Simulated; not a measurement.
## Rh₂O₃: Field gradients at the nuclei

The cell is a computed structure from the Materials Project (it need not be an observed phase), its atoms then relaxed with r2SCAN in this cell.

```xyz
10
Lattice="2.5716 1.4847 4.6292 -2.5716 1.4847 4.6292 0.0000 -2.9694 4.6292" Properties=species:S:1:pos:R:3 pbc="T T T"
Rh    0.0000    0.0000   11.7906
Rh    0.0000    0.0000    9.0406
Rh    0.0000    0.0000    2.0969
Rh    0.0000    0.0000    4.8469
O    -1.0293   -1.4847    5.7865
O     1.8005   -0.1491    5.7865
O    -0.7711    1.6338    5.7865
O     1.0293    1.4847    8.1010
O    -1.8005    0.1491    8.1010
O     0.7711   -1.6338    8.1010
```

Sites (sets of like atoms) are named by element and the number of their first atom in this list.

All values are calculated (DFT, r2SCAN, plane waves and PAW, scalar-relativistic, 500 eV cutoff, Γ-centred 6×6×6 k-points, Fermi–Dirac smearing 0.01 eV), not measured.

V_zz is the principal component of the electric field gradient with the largest magnitude, η = (V_xx − V_yy)/V_zz and C_Q = eQV_zz/h. Directions are in the Cartesian axes of the cell vectors above, for the atom listed; none is given where the gradient is under 0.02 or η is above 0.95.

```tsv
site	first atom	first shell	V_zz (10²¹ V/m²)	η	direction of V_zz (x, y, z)
Rh	1	6 O at 2.04–2.07 Å	0.13	0.00	0.00 0.00 1.00
O	5	4 Rh at 2.04–2.07 Å	-5.38	0.28	0.00 0.74 0.67
```

An axis of threefold or higher order runs through Rh, so V_zz lies along it and η is zero.

Without spin–orbit coupling (the program notes it for Rh) the gradients can shift by some per cent, and by up to a factor of two, as the program warns. With these PAW files V_zz is typically within 2 to 3 % of all-electron values, but misses above 10 % occur on Rh. With a gap of 1.0 eV on this mesh, small gradients can still move by 0.1 × 10²¹ V/m² or more as the k-mesh gets denser.

The relaxation (3 steps) took 73 s of wall time (74 s of CPU time) and 0.98 GiB at its peak, on 1 thread of Arm Neoverse V2 (aarch64; 8 cores open to the job, memory cap 3.0 GiB, no GPU), a shared host with a load of 0.2 a core.
